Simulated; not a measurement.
# Sn under changes of volume

One of the cells (27.353 Å³/atom); the others are scaled copies at fixed shape and fractional positions:

```
Sn
1.0
    -2.02919    2.02919    1.66076
     2.02919   -2.02919    1.66076
     2.02919    2.02919   -1.66076
Sn
1
Direct
  0.00000 0.00000 0.00000
```

This isn't the form of Sn at room conditions, which is tetragonal (white tin).

- Program: an electronic-structure code
- Functional: r2SCAN
- Potentials or basis: all-electron LAPW, scalar-relativistic
- Cutoff: 166 eV (chosen from the basis error)
- Basis error allowed: 0.001 eV/atom
- k mesh: 10 × 10 × 10
- Occupations: fermi-dirac, width 0.05 eV
- Spin: no spin polarisation

```tsv
volume (Å³/atom)	energy over the lowest point (meV/atom)	pressure (GPa)
25.712	12.00	3.1
26.259	3.77	1.8
26.806	0.00	0.6
27.353	?	?
27.901	3.58	-1.4
28.448	9.90	-2.2
28.995	18.80	-2.9
```

**Question.** What does the run at 27.353 Å³/atom give?

**Answer.** Energy over the lowest point 0.12 meV/atom; pressure -0.5 GPa.

Worked out: A Birch-Murnaghan fit of order 3 (a polynomial in V^(-2/3)) to the other rows has its minimum at 27.06 Å³/atom with B0 = V·E''(V) = 52 GPa and B' = 6.0 at fixed shape and positions, which overstates the stiffness. It gives 0.10 meV/atom at 27.353 Å³/atom, against the run's 0.12, and -dE/dV = -0.5 GPa, against -0.5.

Energies are extrapolated to zero smearing.

Run times: 7 timed runs behind this (r2SCAN single point) took 6.8 to 9.9 s of wall time each (median 8 s), on one thread of AMD EPYC 7R43 (Zen 3). Launch command: `dft run input.yaml --threads 1 --pin off --max-ram 3072MiB --backend cpu --events-out ev --progress --plain --runs-dir out`. The hosts were shared, and the program was a development build.
